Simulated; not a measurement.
## NMR crystallography of LiH3O2: given against relaxed positions

Start: an entry of the Crystallography Open Database (COD; perhaps a calculated or model structure), atoms as given.

Space group C2/m (No. 12); a = 7.4153, b = 8.3054, c = 3.1950 Å, β = 110.11°.

```
site  Wyckoff  site symmetry       x       y       z
  Li       4h              2  0.5000  0.8479  0.5000
  H3       4i              m  0.2653  0.0000  0.6737
  H5       8j              1  0.6113  0.6326  0.1389
  O9       4i              m  0.2860  0.0000  0.3959
 O11       4g              2  0.5000  0.7067  0.0000
```

One atom of each set is listed; the run and its k-mesh use a cell of 12 atoms with edges of 5.57, 5.57, 3.19 Å.

Computed with an electronic-structure code: DFT, PBE, plane waves and PAW (field gradients read without the response of the frozen cores, which leaves them typically 4 to 6 % off), scalar-relativistic, 420 eV cutoff, Γ-centred 4×4×7 k-points, Fermi–Dirac smearing 0.02 eV.

The largest force at the start is 1.2 eV/Å. Relaxing the ions at fixed cell moves them by 0.040 Å at most (atom 10, O) and 0.022 Å rms. End positions:

Li (0.5000, 0.8467, 0.5000)
H3 (0.2622, 0.0000, 0.6664)
H5 (0.6128, 0.6317, 0.1367)
O9 (0.2842, 0.0000, 0.3825)
O11 (0.5000, 0.7072, 0.0000)

```
site  moved (Å)                                 first shell before                                  first shell after  V_zz before (10²¹ V/m²)  η before
  Li      0.010                                 4 O at 1.97–1.98 Å                                 4 O at 1.97–1.98 Å                    0.083      0.54
  H3      0.026                                      1 O at 0.95 Å                                      1 O at 0.98 Å                     4.93      0.01
  H5      0.017                                      1 O at 1.00 Å                                      1 O at 1.02 Å                     2.70      0.12
  O9      0.040  1 H at 0.95 Å, 2 Li at 1.97 Å; also 2 H at 1.68 Å  1 H at 0.98 Å, 2 Li at 1.98 Å; also 2 H at 1.66 Å                    12.41      0.02
 O11      0.004                      2 H at 1.00 Å, 2 Li at 1.98 Å                      2 H at 1.02 Å, 2 Li at 1.97 Å                   -11.40      0.85
```

Problem. How do the gradients change?

Solution. 

```csv
site,V_zz after,η after,change of V_zz
Li,-0.063,0.91,–
H3,4.15,0.01,-0.78
H5,2.36,0.13,-0.34
O9,12.82,0.02,+0.41
O11,-11.31,0.83,+0.09
```

The largest change of V_zz along a kept axis is on H3, from 4.93 to 4.15. In per cent, |V_zz| changes by -16 to -13 on H, -1 to +3 on O (all sites that start above 0.5). On Li the largest principal value lies along another axis in the second run, so the two V_zz can't be compared directly. The bond to hydrogen gets longer (H–O from 0.95 to 0.98 Å), and the gradient at hydrogen falls steeply with it.

The lattice is static: at room temperature water may turn and average the couplings of its hydrogen.
Before: At this cell the principal stresses reach 5 GPa in size with PBE, which can matter for small gradients.

Run times: of two timed runs behind this (inputs of 12 atoms), the shorter took 4.3 s of wall time and the longer 16 s, on one thread of Intel Xeon 6975P-C (Granite Rapids). Launch command: `dft run input.yaml --threads 1 --pin off --max-ram 3072MiB --backend cpu --events-out ev --progress --plain --runs-dir out`. The hosts were shared, and the program was a development build.
